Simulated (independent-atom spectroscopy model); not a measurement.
## KPb₂: calculated X-ray and electron spectroscopy data

Density 7.288 g/cm³ (from a cell in the Crystallography Open Database); formula mass 454 g/mol; mass fractions K 8.6 %, Pb 91.4 %.

**Electron mean free paths.** Calculated: TPP-2M for λ, Dirac partial waves of free atoms for elastic scattering, and the effective attenuation length L = λ(1 − 0.738 ω), ω being the single-scattering albedo. The TPP-2M gap parameter is set to 0, which shortens the paths if the solid is an insulator. Both formulas are extrapolated above 2 keV.

TPP-2M valence count per formula unit: 9; free-electron plasmon energy 11.0 eV.

```
energy (eV)  inelastic λ (nm)  elastic (nm)  transport (nm)  albedo  attenuation length (nm)
        300              1.19         0.636            3.29   0.266                    0.960
        500              1.68         0.886            4.03   0.295                     1.32
       1200              3.22          1.43            7.56   0.299                     2.51
       1400              3.62          1.55            8.73   0.293                     2.84
       4930              9.99          3.09            38.6   0.205                     8.47
       5000              10.1          3.12            39.3   0.204                     8.58
       8000              15.0          4.12            75.4   0.166                     13.1
       9510              17.3          4.56            95.7   0.153                     15.4
```

**Electron-excited X-ray lines.** Line intensities are computed for a thin foil, without absorption or detector efficiency. Only a fixed set of main lines is modelled (Kα, Kβ; from Sc Lℓ, Lη, Lα, Lβ1-4,6,15, Lγ1-3; from Gd Mα and Mβ, which are rough), and Siegbahn partners within 80 eV are merged at their weighted mean. Lines under 0.5 % are left out.

Conditions: 120 keV beam, spectrum up to 10 keV.

```
energy (keV)  assignment  relative intensity
       2.347    Pb Mα1,2               100.0
       2.444       Pb Mβ                51.6
       3.313     K Kα1,2                30.2
       3.590     K Kβ1,3                 3.5
       9.184       Pb Lℓ                 2.9
```

**Photoelectron survey.** Simulated survey. Each area is atoms × Dirac-Hartree-Slater cross section × dipole angular factor (unpolarised light) × TPP-2M mean free path, with flat transmission and tabulated elemental binding energies, so there are no chemical shifts. The TPP-2M gap parameter is set to 0, which shortens the paths if the solid is an insulator. Listed are full shells bound by more than 14 eV, with kinetic energy above 150 eV and area above 1 % of the strongest (a doublet is listed only if both partners pass the cuts on binding and kinetic energy, and then whole if its stronger partner passes 1 %); Auger lines and the 2s levels of N, O and F are left out, and shallow levels are bands in real solids.

Conditions: photon energy 1486.7 eV, 45° between source and analyser.

Peaks as binding energy (eV) (assignment, relative intensity): 18.1 (Pb 5d5/2, 12.7), 18.3 (K 3p, 1.5), 20.7 (Pb 5d3/2, 9.1), 34.8 (K 3s, 1.0), 83.3 (Pb 5p3/2, 10.1), 106.4 (Pb 5p1/2, 3.9), 136.9 (Pb 4f7/2, 100.0), 141.7 (Pb 4f5/2, 78.4), 147.0 (Pb 5s, 3.8), 294.6 (K 2p3/2, 9.0), 297.3 (K 2p1/2, 4.6), 378.6 (K 2s, 6.8), 412.2 (Pb 4d5/2, 85.2), 434.3 (Pb 4d3/2, 58.2), 643.5 (Pb 4p3/2, 34.4), 761.9 (Pb 4p1/2, 10.2), 891.8 (Pb 4s, 7.7).

**X-ray fluorescence.** Simulated primary fluorescence of a thick homogeneous sample (Sherman equation, xraylib cascade cross sections); no secondary enhancement or detector response. Only a fixed set of main lines is modelled (Kα, Kβ; from Sc Lℓ, Lη, Lα, Lβ1-4,6,15, Lγ1-3; from Gd Mα and Mβ, which are rough), and Siegbahn partners within 80 eV are merged at their weighted mean. Lines under 1 keV or 0.3 % are left out.

Conditions: 40 keV photons, incidence 30°, take-off 60° from the surface.

```
energy (keV)  assignment  relative intensity  depth (μm)
       2.347    Pb Mα1,2                 2.6         1.3
       2.444       Pb Mβ                 1.6         1.5
       9.184       Pb Lℓ                 4.4         6.6
      10.450      Pb Lα2                11.1         8.8
      10.551      Pb Lα1               100.0         8.9
      11.349       Pb Lη                 2.0          10
      12.142      Pb Lβ6                 1.9          12
      12.307      Pb Lβ4                13.1          12
      12.614      Pb Lβ1                90.1          13
      12.620   Pb Lβ2,15                30.6          13
      12.794      Pb Lβ3                15.4          13
      14.765      Pb Lγ1                13.0         9.0
      15.097      Pb Lγ2                 2.6         9.5
      15.216      Pb Lγ3                 2.4         7.4
```

The depth is the 1/e sampling depth of each line in this geometry.
